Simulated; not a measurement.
Field gradients of Zn3P2O8 from run to run

Cell of run 1: an entry of the Crystallography Open Database (COD), atoms as given.

```cif
data_Zn3P2O8
_symmetry_space_group_name_H-M 'C2/c'
_symmetry_Int_Tables_number 15
_cell_length_a 8.1400
_cell_length_b 5.6300
_cell_length_c 15.0400
_cell_angle_alpha 90.000
_cell_angle_beta 105.130
_cell_angle_gamma 90.000
loop_
_atom_site_label
_atom_site_type_symbol
_atom_site_symmetry_multiplicity
_atom_site_Wyckoff_symbol
_atom_site_fract_x
_atom_site_fract_y
_atom_site_fract_z
Zn1 Zn 4 e 0.5000 0.2448 0.7500
Zn3 Zn 8 f 0.7678 0.0548 0.5675
P P 8 f 0.1592 0.0634 0.6286
O11 O 8 f 0.2129 0.9021 0.5625
O15 O 8 f 0.2929 0.0607 0.7211
O19 O 8 f 0.6197 0.8092 0.5770
O23 O 8 f 0.4935 0.4676 0.6429
```

One atom of each set is listed; the run and its k-mesh use a cell of 26 atoms with edges of 4.95, 4.95, 15.04 Å.

Relaxed positions (PBE, cell held):

Zn1 (0.5000, 0.2351, 0.7500)
Zn3 (0.7611, 0.0533, 0.5677)
P (0.1555, 0.0682, 0.6292)
O11 (0.2194, 0.8971, 0.5627)
O15 (0.2860, 0.0753, 0.7231)
O19 (0.6091, 0.8077, 0.5801)
O23 (0.4875, 0.4584, 0.6446)

All runs are DFT with the program (plane waves and PAW, scalar-relativistic unless spin–orbit coupling is named, Γ-centred meshes, Fermi–Dirac smearing where given) in this cell.

Run 1: PBE, atoms as given; 420 eV, 5×5×2 k-points, smearing 0.02 eV.
Run 2: PBE, atoms relaxed; 420 eV, 5×5×2 k-points, smearing 0.02 eV.
Run 3: r2SCAN, at the relaxed atoms; 500 eV, 5×5×2 k-points, smearing 0.02 eV.
Run 4: PBE, gradients read without the response of the cores, at the relaxed atoms; 420 eV, 5×5×2 k-points, smearing 0.02 eV.

```tsv
run	P V_zz (η)	O15 V_zz (η)	O19 V_zz (η)
1	-1.30 (0.84)	9.34 (0.66)	10.88 (0.50)
2	?	?	?
3	1.91 (0.96)	9.81 (0.58)	9.95 (0.48)
4	1.90 (0.94)	10.08 (0.59)	10.26 (0.50)
```

V_zz in 10²¹ V/m²; 3 of the 7 sets of like atoms are followed.

Task: Estimate the row of run 2.

Result: P: 1.83 (0.88); O15: 9.79 (0.59); O19: 9.96 (0.50). It lies nearest to run 4, from whose tensors on these sites it differs by 0.30 at most (largest principal value of the difference, on O19). Taken one at a time, the positions of the atoms (as given or relaxed) move the tensors on these sites by up to 2.15 (largest principal value of the change, on P), the functional (r2SCAN with its higher cutoff) by 0.35 (O19), the response of the cores by 0.30 (O19). On some sites the largest principal value moves to another axis from run to run, and the sign of V_zz can flip with it.

The database entry as given showed forces above 3 eV/Å or a pressure above 30 GPa, though relaxing it moves no atom far. In runs 1, 3 the atoms aren't at the calculated equilibrium (largest force 3.8, 0.54 eV/Å). The cell isn't the equilibrium one in run 1 (calculated pressure 8 GPa, with larger principal stresses), and the entry's cell may itself be off.

Cost: 4 timed runs behind this (inputs of 26 atoms) took 77 s to 4.2 min of wall time each, on one thread of Arm Neoverse V1. Launch command: `dft run input.yaml --threads 1 --pin off --max-ram 3072MiB --backend cpu --events-out ev --progress --plain --runs-dir out`. The hosts were shared, so the times are rough. The program was a development build.
